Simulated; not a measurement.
# What DFT gives for Zr2Si

```yaml
crystal:
  lattice:
    - [-3.33585, 3.33585, 2.72302]
    - [3.33585, -3.33585, 2.72302]
    - [3.33585, 3.33585, -2.72302]
  atoms:
    - { symbol: Si, position: [0.25000, 0.25000, 0.00000] }
    - { symbol: Si, position: [0.75000, 0.75000, 0.00000] }
    - { symbol: Zr, position: [0.66700, 0.16700, 0.83400] }
    - { symbol: Zr, position: [0.16700, 0.33300, 0.50000] }
    - { symbol: Zr, position: [0.33300, 0.83300, 0.16600] }
    - { symbol: Zr, position: [0.83300, 0.66700, 0.50000] }
```

Level: r2SCAN, no spin polarisation; 500 eV; 8×8×8 Γ-centred mesh; gaussian occupations (width 0.0236 eV); the program, fixed geometry.

Task: What does the stress say?

Result: The pressure is -4.0 GPa (compression positive), so with the atoms held at these fractions the cell would first shrink. The principal stresses -5.2, -3.4, -3.4 GPa differ, so its shape would change too.

Task: Is it stable against the elements?

Result: -0.79 eV an atom against the elements' usual phases (free molecules for gases, crystals otherwise, with no correction for O₂ or N₂), so it is bound against them; other compounds may still compete. Relaxing would lower it.

Task: Which atom feels the largest force, and which way?

Result: The largest is on Zr6 (and as large on other atoms): 0.76 eV/Å, components (-0.53, 0.53, 0.00). It makes 106° with the line to a nearest neighbour, Si1 at 2.83 Å.

Task: Give the Bader charges.

Result: Bader charges in e: Zr +0.87, Si -1.74. In the mean Zr gives up most and Si takes most.

Task: What happens at the Fermi level?

Result: It is a metal, with about 4.3 states/eV a cell as the mean within 0.25 eV of the Fermi level, mostly Zr d (83 %).

Origin: a database entry at a rescaled volume.

Run time: the run behind this (6 atoms in its input) took 88 s of wall time on one thread (processor not recorded). The program was a development build.
